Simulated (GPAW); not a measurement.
Crystal: CuNiAu.

```
CELL_PARAMETERS angstrom
2.74582 0.00000 0.00000
-1.37291 2.37795 0.00000
0.00000 0.00000 6.34098
ATOMIC_POSITIONS crystal
Au 0.33333 0.66667 0.99786
Cu 0.00000 0.00000 0.35092
Ni 0.66667 0.33333 0.65122
```

The cell comes from a database or a generator and needn't be the stable form of this composition.

Base run:

```yaml
Program: GPAW 26.7.0
Functional: PBEsol
Potentials_or_basis: PAW data sets generated in the run's folder for this functional
Cutoff: 600 eV
Basis: pw
k_mesh: 11 × 11 × 4
Occupations: fermi-dirac, width 0.05 eV
Spin: collinear spin, ferromagnetic start
Starting_moments: "[0.0, 0.6, 1.0] μB"
```

Its results: pressure -4.8 GPa; net moment 0.00 μB per cell; largest force 0.009 eV/Å.

Question: The run is repeated on the same cell with these changes: k mesh from 11 × 11 × 4 to 7 × 7 × 3. What comes out?

Answer: Pressure -4.3 GPa; net moment 0.45 μB per cell; site moments Au +0.00; Cu +0.00; Ni +0.47 μB; largest force 0.046 eV/Å.

Caveats: some runs use coarse meshes; with these Cu and Au data sets, volumes or pressures lay over 1.5 % or 2 GPa off other programs in two to four cells of ten; the stock nickel data set gives pressures a few GPa off other programs.

Not every run made on this cell is shown here.

Wall time of the runs with 3 atoms in the input: PBEsol band structure, 2.3 min; PBEsol single point, 2.7 min. They ran on one thread of Arm Neoverse V2. Each time covers all that its run computed. The hosts were shared, so the times are rough.
